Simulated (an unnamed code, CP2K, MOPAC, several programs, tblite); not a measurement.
**Many methods on one cell: LiTaF6 (R-3)**

An 8-atom cell of LiTaF6 (R-3) from a materials database, relaxed with r2SCAN in the unnamed code, was computed with several methods. The symmetry is R-3 (No. 148, trigonal); conventional cell a = 5.203 Å, c = 13.618 Å, 13.30 Å³ an atom. Around Li lie 6 F at 2.01 Å; around Ta lie 6 F at 1.91 Å; around F lie 1 Ta at 1.91 Å and 1 Li at 2.01 Å. The values are computed, spin-unpolarised, and not measurements.

Space group R-3:H (No. 148). a = 5.203 Å, b = 5.203 Å, c = 13.618 Å, α = 90.00°, β = 90.00°, γ = 120.00°

| atom | site | symmetry | x | y | z |
| --- | --- | --- | --- | --- | --- |
| Li | 3b | -3. | 0.3333 | 0.6667 | 0.1667 |
| Ta | 3a | -3. | 0.0000 | 0.0000 | 0.0000 |
| F | 18f | 1 | 0.4020 | 0.3932 | 0.2525 |

Gaps and times are for a single point on this cell; volume and bulk modulus come from each method's own relaxation or energy curve at fixed shape, which is too stiff where a cell has free coordinates or axes. Times are rough, from shared hosts (Arm Neoverse V1), and each method has its own mesh and cell size. A double dagger marks a value from a curve with shape and coordinates held. PM6 (MOPAC), PM7 (MOPAC), GFN1-xTB (tblite), GFN2-xTB (tblite) treat a cluster of cells at its zone centre, which samples few k points: where these miss a band edge, the gap comes out too large for that reason alone. Gaps from k meshes are read at a limited set of points (mesh, symmetry points, PBE's band edges), so each method's own least gap may be somewhat smaller. xTB and the PM methods were fitted mostly to molecules, and can miss a solid's gap by electronvolts. Minimal bases can be far off for gaps. d marks a direct gap, i an indirect one (no mark: not told apart), a dash a value that wasn't computed or didn't pass its checks.

```json
{"method": "light PBE (260 eV, its own mesh)", "kind": "light plane-wave", "gap (eV)": "6.67 i", "own volume (Å³/atom)": "–", "bulk modulus (GPa)": "–", "atoms computed": "8", "processor time": "1.5 s"}
{"method": "GFN1-xTB (tblite)", "kind": "tight binding", "gap (eV)": "2.66", "own volume (Å³/atom)": "–", "bulk modulus (GPa)": "–", "atoms computed": "96"}
{"method": "PM7 (MOPAC)", "kind": "semi-empirical", "gap (eV)": "9.24", "own volume (Å³/atom)": "–", "bulk modulus (GPa)": "–", "atoms computed": "96"}
{"method": "PM6 (MOPAC)", "kind": "semi-empirical", "gap (eV)": "10.20", "own volume (Å³/atom)": "–", "bulk modulus (GPa)": "–", "atoms computed": "96"}
{"method": "GFN2-xTB (tblite)", "kind": "tight binding", "gap (eV)": "4.17", "own volume (Å³/atom)": "–", "bulk modulus (GPa)": "–", "atoms computed": "96"}
{"method": "PBE", "kind": "semilocal", "gap (eV)": "6.58 i", "own volume (Å³/atom)": "15.82", "bulk modulus (GPa)": "102‡", "atoms computed": "8", "processor time": "11 s"}
{"method": "r2SCAN", "kind": "semilocal", "gap (eV)": "7.12 i", "own volume (Å³/atom)": "13.30", "bulk modulus (GPa)": "131‡", "atoms computed": "8", "processor time": "24 s"}
{"method": "PBE/SZV (CP2K)", "kind": "small basis", "gap (eV)": "5.50 i", "own volume (Å³/atom)": "14.28‡", "bulk modulus (GPa)": "109‡", "atoms computed": "8"}
{"method": "PBE/DZVP (CP2K)", "kind": "small basis", "gap (eV)": "6.48 i", "own volume (Å³/atom)": "13.44‡", "bulk modulus (GPa)": "120‡", "atoms computed": "8"}
```

Against r2SCAN (7.12 eV) the nearest gap at the points sampled is that of light PBE (260 eV, its own mesh) (-0.45 eV) and the farthest that of GFN1-xTB (tblite) (-4.46 eV). r2SCAN is only a yardstick of convenience: semilocal gaps usually lie below measured ones, which GLLB-SC and hybrids aim to mend.

Volumes against r2SCAN's: PBE +18.9 %.

Runs without a result: GLLB-SC (GPAW) (single point, out of time).

No spin-orbit coupling is included; it can move band edges with weight on the heavy atoms by tenths of an eV.
